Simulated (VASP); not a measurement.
The system is YB6.

```
CELL_PARAMETERS angstrom
4.11300 0.00000 0.00000
0.00000 4.11300 0.00000
0.00000 0.00000 4.11300
ATOMIC_POSITIONS crystal
Y 0.00000 0.00000 0.00000
B 0.20700 0.50000 0.50000
B 0.50000 0.20700 0.50000
B 0.79300 0.50000 0.50000
B 0.50000 0.79300 0.50000
B 0.50000 0.50000 0.20700
B 0.50000 0.50000 0.79300
```

* Program: VASP 6.6.1
* Task: relaxation of cell and atoms
* Functional: PBE
* Potentials or basis: VASP PAW PBE potentials, release 64 (Y_sv, B)
* Cutoff: 600 eV
* k mesh: 12 × 12 × 12
* Occupations: gaussian, width 0.1 eV
* Spin: no spin polarisation

At the start: pressure 0.9 GPa; volume 9.94 Å³/atom.

Q: Where does the relaxation end?

A: Over 8 steps the energy falls by 32.4 meV/atom and the volume is 9.83 Å³/atom (-1.1 %); space group Pm-3m (No. 221, to 0.05 Å).

Step by step:
```tsv
step	energy change (eV)	largest force (eV/Å)	pressure (GPa)	volume (Å³)
1	0.0000	2.2431	0.88	69.58
2	1.0240	5.6908	-1.36	70.13
3	-0.2202	0.0344	-2.30	69.75
4	-0.2203	0.0099	-2.27	69.74
5	-0.2264	0.0495	0.66	68.53
6	-0.2270	0.0346	-0.05	68.81
7	-0.2269	0.0638	0.09	68.79
8	-0.2271	0.0004	0.01	68.81
```

Final structure:
```yaml
crystal:
  lattice:
    - [4.09771, 0.00000, 0.00000]
    - [0.00000, 4.09771, 0.00000]
    - [0.00000, 0.00000, 4.09771]
  atoms:
    - { symbol: Y, position: [0.00000, 0.00000, 0.00000] }
    - { symbol: B, position: [0.19883, 0.50000, 0.50000] }
    - { symbol: B, position: [0.50000, 0.19883, 0.50000] }
    - { symbol: B, position: [0.80117, 0.50000, 0.50000] }
    - { symbol: B, position: [0.50000, 0.80117, 0.50000] }
    - { symbol: B, position: [0.50000, 0.50000, 0.19883] }
    - { symbol: B, position: [0.50000, 0.50000, 0.80117] }
```

The PBE cell relaxation behind this (7 atoms in its input) took 11 min (wall time) on one MPI rank of Intel Xeon Platinum 8259CL (Skylake/Cascade Lake). The command was `mpirun -np 1 vasp_std > vasp.out`. The host was shared with other jobs.
